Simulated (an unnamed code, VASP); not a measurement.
## SiO2: VASP beside the unnamed code

```
CELL_PARAMETERS angstrom
5.02674 0.00000 0.00000
-2.51337 4.46415 0.00000
0.00000 0.00000 23.75081
ATOMIC_POSITIONS crystal
O 0.23110 0.64623 0.35788
O 0.45244 0.40488 0.42925
O 0.57362 0.96321 0.44534
O 0.01077 0.52154 0.46143
O 0.55219 0.27953 0.53458
O 0.72065 0.02319 0.61487
O 0.88727 0.59959 0.62359
O 0.30706 0.18561 0.63635
Si 0.31698 0.63396 0.42348
Si 0.64623 0.29246 0.46720
Si 0.61845 0.27395 0.60001
Si 0.95288 0.92923 0.64410
```

Alike in both runs: functional PBE; k mesh 6 × 6 × 1; occupations gaussian, width 0.05 eV; no spin polarisation.

The unnamed code relaxed the structure, and its values are those at the end. VASP's run is a single point on that final structure, the one shown.

|  | VASP | unnamed code |
| --- | --- | --- |
| version | VASP 6.6.1 | unnamed code |
| potentials or method | VASP PAW PBE potentials, release 64 (O, Si) | scalar-relativistic, plane waves, PAW |
| plane-wave cutoff (eV) | 520 | 420 |
| valence electrons in the cell | 64 | 64 |

```csv
,VASP,unnamed code,unnamed code less VASP
gap on the k mesh at the Fermi level (eV),none,none,-
rms of the force components (eV/Å),0.525,0.539,+0.0135
"work function, face that differs most (eV)",9.30,9.29,-0.005
```

A gap of «none» marks a metal or a gap that the smearing closes. The functional is the same, so the differences come from potentials, cutoffs and numerics. The unnamed code warned: «xc_potential_rough_in_thin_density».
